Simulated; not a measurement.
What is wrong with this input? (InGaP2)

The input below was meant for crystalline InGaP2, with r2SCAN, plane waves and PAW.

```yaml
crystal:
  lattice:
    - [2.0273717651, 1.1705036343, 6.6343427726]
    - [-2.0273717651, 1.1705036343, 6.6343427726]
    - [0.0, -2.3410072687, 6.6343427726]
  atoms:
    - { symbol: In, position: [0.500247, 0.500247, 0.500247] }
    - { symbol: Ga, position: [0.000219, 0.000219, 0.000219] }
    - { symbol: P, position: [0.119575, 0.119575, 0.119575] }
    - { symbol: P, position: [0.629958, 0.629958, 0.629958] }
basis:
  ecutwfc: 500
kpoints:
  mp_grid: { grid: [12, 12, 12] }
hamiltonian:
  xc: r2scan
scf:
  occupations: { method: gaussian, width: 0.02 }
output:
  forces: true
  stress: true
  eigenvalues: true
magnetization:
  spin_orbit: true
```

Command:

```bash
dft run input.yaml --threads 1 --pin off --max-ram 2560MiB --backend cpu --events-out ev --progress --plain --runs-dir out
```

Output, shortened:

```text
Error: inconsistent input (magnetization.spin_orbit, magnetization.noncollinear): true requires noncollinear: true — spin–orbit coupling acts on 2-spinor wavefunctions; set both flags
```

Question: Why did this happen?

Answer: The fault is spin-orbit coupling without non-collinear spin. The coupling acts on two-component spinors. The cure is the spin-orbit key removed, as no coupling was intended (to keep it, non-collinear spin must be switched on).

The change to the input:

```diff
-magnetization:
-  spin_orbit: true
```

Result of the mended run: a largest force of 0.049 eV/Å, a pressure of -1.94 GPa.

Time of the mended run: 91 s on 1 thread of Oxide Virtual Turin-like Processor (Zen 5), with other jobs on the host, peak memory 0.84 GiB.